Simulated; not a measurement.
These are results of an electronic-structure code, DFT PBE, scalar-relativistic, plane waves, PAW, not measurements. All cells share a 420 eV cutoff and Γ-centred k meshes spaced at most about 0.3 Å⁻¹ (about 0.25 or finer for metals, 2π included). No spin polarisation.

Temperature and zero-point effects are left out.

Task: Order these relaxed structures of Cr₃Ge by energy, lowest first, with the energy over the lowest of them.
A.

```cif
data_structure
_symmetry_space_group_name_H-M 'Pm-3m'
_symmetry_Int_Tables_number 221
_cell_length_a 3.6625
_cell_length_b 3.6625
_cell_length_c 3.6625
_cell_angle_alpha 90.000
_cell_angle_beta 90.000
_cell_angle_gamma 90.000
_cell_volume 49.13
loop_
_atom_site_label
_atom_site_type_symbol
_atom_site_symmetry_multiplicity
_atom_site_Wyckoff_symbol
_atom_site_fract_x
_atom_site_fract_y
_atom_site_fract_z
_atom_site_occupancy
Cr1 Cr 3 c 0.00000 0.50000 0.50000 1
Ge1 Ge 1 a 0.00000 0.00000 0.00000 1
```

B.

```cif
data_structure
_symmetry_space_group_name_H-M 'Cmmm'
_symmetry_Int_Tables_number 65
_cell_length_a 3.6449
_cell_length_b 8.4642
_cell_length_c 3.9949
_cell_angle_alpha 90.000
_cell_angle_beta 90.000
_cell_angle_gamma 90.000
_cell_volume 123.25
loop_
_atom_site_label
_atom_site_type_symbol
_atom_site_symmetry_multiplicity
_atom_site_Wyckoff_symbol
_atom_site_fract_x
_atom_site_fract_y
_atom_site_fract_z
_atom_site_occupancy
Cr1 Cr 4 i 0.00000 0.67424 0.00000 1
Cr2 Cr 2 a 0.00000 0.00000 0.00000 1
Ge1 Ge 2 c 0.50000 0.00000 0.50000 1
```

Result: A (0 meV/atom), B (680 meV/atom). Forms: A Cu3Au (L1_2) type, Pm-3m; B Cmmm. Counting Cr atoms around Ge (those within 1.25 times the shortest such distance or 1.15 times the sum of covalent radii): A has Ge 12; B has Ge 8. Both come from invented guesses. The lowest form computed isn't among them: it has the A15 type, space group Pm-3n (No. 223), 12.0 Å³/atom, is reached from a Materials Project cell and lies 269 meV/atom below the best shown. Even the lowest of the cells shown lies +0.16 eV/atom against the elements.

A magnetic state wasn't ruled out in cells without spin, among them Pm-3m. Cells relaxed within their symmetry can be saddle points. Some candidate types were left out of the draw beforehand, so a known form may be missing.
